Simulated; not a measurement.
NbB2:

```
Nb B
1.0
     3.08600    0.00000    0.00000
    -1.54300    2.67255    0.00000
     0.00000    0.00000    3.30600
Nb B
1 2
Direct
  0.00000 0.00000 0.00000
  0.66667 0.33333 0.50000
  0.33333 0.66667 0.50000
```

- Program: an electronic-structure code
- Task: relaxation of cell and atoms
- Functional: RPBE
- Potentials or basis: built-in PAW
- Cutoff: 420 eV (not typed: the program's choice for these potentials)
- k mesh: 10 × 10 × 8
- Occupations: fermi-dirac, width 0.05 eV
- Spin: no spin polarisation

At the start: volume 9.09 Å³/atom.

Q: Where does the relaxation end?

A: It ends after 7 steps and the volume is 9.41 Å³/atom (+3.6 %); space group P6/mmm (No. 191, to 0.05 Å).

Step by step:
```
step  energy change (eV)  largest force (eV/Å)  volume (Å³)
   1              0.0000                0.0000        27.27
   2             -0.0280                0.0000        28.36
   3             -0.0294                0.0000        28.24
   4             -0.0294                0.0000        28.23
   5             -0.0308                0.0000        28.23
   6             -0.0307                0.0000        28.24
   7             -0.0308                0.0000        28.24
```

Final structure:
```cif
data_structure
_symmetry_space_group_name_H-M 'P 1'
_symmetry_Int_Tables_number 1
_cell_length_a 3.1228
_cell_length_b 3.1228
_cell_length_c 3.3436
_cell_angle_alpha 90.000
_cell_angle_beta 90.000
_cell_angle_gamma 120.000
_cell_volume 28.24
loop_
_atom_site_label
_atom_site_type_symbol
_atom_site_fract_x
_atom_site_fract_y
_atom_site_fract_z
_atom_site_occupancy
Nb1 Nb 0.00000 0.00000 0.00000 1
B1 B 0.66667 0.33333 0.50000 1
B2 B 0.33333 0.66667 0.50000 1
```

Caveat: the plane-wave basis is chosen anew once the cell has moved, so the energies of steps on either side of that aren't comparable; the PAW data sets come from PBE, with cores solved anew for the run's functional, which leaves a small shift of forces and pressure.

Run time: the RPBE cell relaxation behind this (3 atoms in its input) took 4.4 s of wall time on 2 threads of Intel Xeon Platinum 8375C (Ice Lake), with a peak memory of 0.41 GiB. Command: `dft run input.yaml --threads 2 --pin off --max-ram 5632MiB --backend cpu --events-out ev --progress --plain --runs-dir out`. The host was shared, and the program was a development build.
